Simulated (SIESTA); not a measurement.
Crystal: SnS.

```xyz
8
Lattice="11.2000 0.0000 0.0000 0.0000 3.9870 0.0000 0.0000 0.0000 4.3340" Properties=species:S:1:pos:R:3 pbc="T T T"
Sn    9.8627    2.9903    3.8148
Sn    6.9373    0.9968    1.6478
Sn    4.2627    2.9903    2.6862
Sn    1.3373    0.9968    0.5192
S     1.6710    2.9903    2.2567
S     3.9290    0.9968    0.0897
S     7.2710    2.9903    4.2443
S     9.5290    0.9968    2.0773
```

Base run:

| Quantity | Value |
| --- | --- |
| Program | SIESTA 5.4.2 |
| Functional | SOGGA |
| Potentials or basis | PseudoDojo 0.4 standard (PBEsol files) |
| Basis | DZP (energy shift 0.002 Ry) |
| Grid cutoff | 500 Ry |
| Energy shift | 0.002 Ry |
| k mesh | 3 × 7 × 6 |
| Occupations | fermi-dirac, width 0.05 eV |
| Spin | no spin polarisation |

Its results: band gap on the k mesh 0.87 eV, direct; pressure -0.2 GPa; largest force 0.362 eV/Å.

Question: After a change of settings the same cell gave: band gap on the k mesh 1.02 eV, indirect (least direct gap 1.10 eV); pressure 7.2 GPa; largest force 0.538 eV/Å. Which change was it?
A. functional from SOGGA to RPBE; potentials or basis from PseudoDojo 0.4 standard (PBEsol files) to PseudoDojo 0.4 standard (PBE files)
B. functional from SOGGA to vdW-DF-cx; potentials or basis from PseudoDojo 0.4 standard (PBEsol files) to PseudoDojo 0.4 standard (PBE files)
C. functional from SOGGA to PBE; potentials or basis from PseudoDojo 0.4 standard (PBEsol files) to SG15 1.2 NC or PseudoDojo by element (PBE files)
D. functional from SOGGA to PW86PBE; potentials or basis from PseudoDojo 0.4 standard (PBEsol files) to PseudoDojo 0.4 standard (PBE files)

Answer: D.

Caveats: semicore shells carry a single zeta, which can move pressures by several GPa and volumes by a few percent; the potentials were made for another functional, which shifts forces and pressure; spin-orbit coupling is left out, which moves the levels of the heavy elements; the mesh misses the band edges, which the band path finds closer together; the basis of atomic orbitals isn't converged, which shifts pressures, moduli and gaps.

Wall times with 8 atoms in the input: PBE band structure, 2 min; PW86PBE band structure, 2.3 min; SOGGA band structure, 2.3 min; RPBE band structure, 2.4 min; vdW-DF-cx band structure, 3.3 min. They ran on one thread of Arm Neoverse V1. Launch command of the longest: `siesta SnS.fdf > SnS.out 2>&1`. This isn't a like-for-like benchmark. The hosts were shared with other jobs.
